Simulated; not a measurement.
Runs of the program on SiO2. Symmetry: P6_322, No. 182, hexagonal system. The conventional cell has a = 5.069 Å, b = 5.069 Å, c = 8.558 Å, α = 90.00°, β = 90.00°, γ = 120.00°. Si (site symmetry 3) is surrounded by 4 O at 1.60 to 1.61 Å. O (site symmetry 2) is surrounded by 2 Si at 1.61 Å. O (site symmetry 32) is surrounded by 2 Si at 1.60 Å. The cell comes from a database or a generator and needn't be the stable form of this composition.

```tsv
task	level	cell	k mesh	cutoff (eV)	gap on the mesh (eV)	pressure (GPa)	relaxed volume (Å³/atom)	largest force (eV/Å)
single point	PBE	as given	4 × 4 × 2	420	5.61	4.1	-	0.25
single point	PBE	as given	8 × 8 × 5	420	(a)	4.1	-	0.25
single point	PBE	as given	6 × 6 × 3	500	5.61	4.1	-	0.25
single point	PBE	as given	6 × 6 × 3	300	(c)	4.0	-	(d)
relaxation of cell and atoms	RPBE+D3(BJ)	relaxed	6 × 6 × 3	420	5.70	0.0	14.92	-
relaxation of cell and atoms	r2SCAN+rVV10	relaxed	6 × 6 × 3	500	6.08	0.0	15.35	-
relaxation of cell and atoms	LDA	relaxed	6 × 6 × 3	420	(b)	0.0	15.50	-
relaxation of cell and atoms	r2SCAN	relaxed	6 × 6 × 3	500	6.22	0.0	15.68	-
```

Alike in all rows: potentials or basis built-in PAW; no spin polarisation; smearing fermi-dirac 0.05 eV.

Q: Fill in the values left out.

A: (a) 5.57; (b) 5.45; (c) 5.56; (d) 0.26.

Caveats: odd divisions of the mesh miss points on the zone boundary, where band edges often lie, so the gap on the mesh can be too wide (some runs); the plane-wave basis is chosen anew once the cell has moved, so the energies of steps on either side of that aren't comparable (some runs); the PAW data sets come from PBE, with cores solved anew for the run's functional, which leaves a small shift of forces and pressure (some runs); the pressure holds a Pulay correction of +18.6 GPa for the finite cutoff (some runs); the cutoff lies under the one recommended for these potentials (some runs).

A k mesh can miss the band edges.

Run times: 8 timed runs behind this (inputs of 12 atoms) took 1.2 to 44 s of wall time each (median 12 s), on 4 threads of Arm Neoverse V1 or Arm Neoverse V2. Of these: PBE single point (4 runs), 1.2 to 3.7 s each; LDA cell relaxation, 21 s; RPBE+D3(BJ) cell relaxation, 26 s; r2SCAN cell relaxation, 38 s. Launch command: `dft run input.yaml --threads 4 --pin off --max-ram 11264MiB --backend cpu --events-out ev --progress --plain --runs-dir out`. This isn't a like-for-like benchmark. The hosts were shared, and the program was a development build.
